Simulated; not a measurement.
LuTe from LDA upwards

The starting cell is an entry of the Crystallography Open Database (1964):

```yaml
crystal:
  lattice:
    - [0.00000, 2.98050, 2.98050]
    - [2.98050, 0.00000, 2.98050]
    - [2.98050, 2.98050, 0.00000]
  atoms:
    - { symbol: Lu, position: [0.00000, 0.00000, 0.00000] }
    - { symbol: Te, position: [0.50000, 0.50000, 0.50000] }
```

Atoms and cell were relaxed at zero pressure with plane-wave PAW DFT (one set of PAW datasets, made under PBE, for all functionals; 420 eV; 9×9×9 Γ-centred mesh, fermi-dirac occupations of width 0.100 eV; no spin polarisation, no spin-orbit coupling, no dispersion correction), keeping the symmetry (Fm-3m, No. 225).

Question: What cells and energies do LDA, PBEsol, PBE give?

Answer: The relaxed conventional cells:

```csv
functional,a (Å),volume (Å³/atom),formation energy (eV/atom)
LDA,5.891,25.55,-1.147
PBEsol,5.953,26.36,-1.110
PBE,6.049,27.67,-1.043
the entry,5.961,26.48,–
```

LDA gives the smallest volume and PBE the largest, 8.3 % more, the usual order, since LDA overbinds and PBE's gradient terms loosen the lattice. Against the entry's volume: LDA -3.5 %, PBEsol -0.4 %, PBE +4.5 %. No verdict is drawn from this: the entry is old or was flagged in a check, so the entry may be off as well as the functionals. The formation energies span 0.10 eV an atom, lowest under LDA.

Caveats: each relaxation keeps the start's symmetry, so a distorted cell may lie lower; computed cells are at 0 K with fixed nuclei, while the entry holds thermal expansion, often some tenths of a per cent in volume and more in soft crystals; no spin-orbit coupling, which moves formation energies of heavy elements; formation energies are at zero smearing against the elements' usual phases under the same functional, gases as free molecules, uncorrected.

Cost: 4 timed runs behind this (inputs of 2 atoms) needed 15 to 22 s of wall time each, on 2 threads of Arm Neoverse N1. Launch command: `dft run input.yaml --threads 2 --pin off --max-ram 5632MiB --backend cpu --events-out ev --progress --plain --runs-dir out`. The hosts were shared, and the program was a development build.
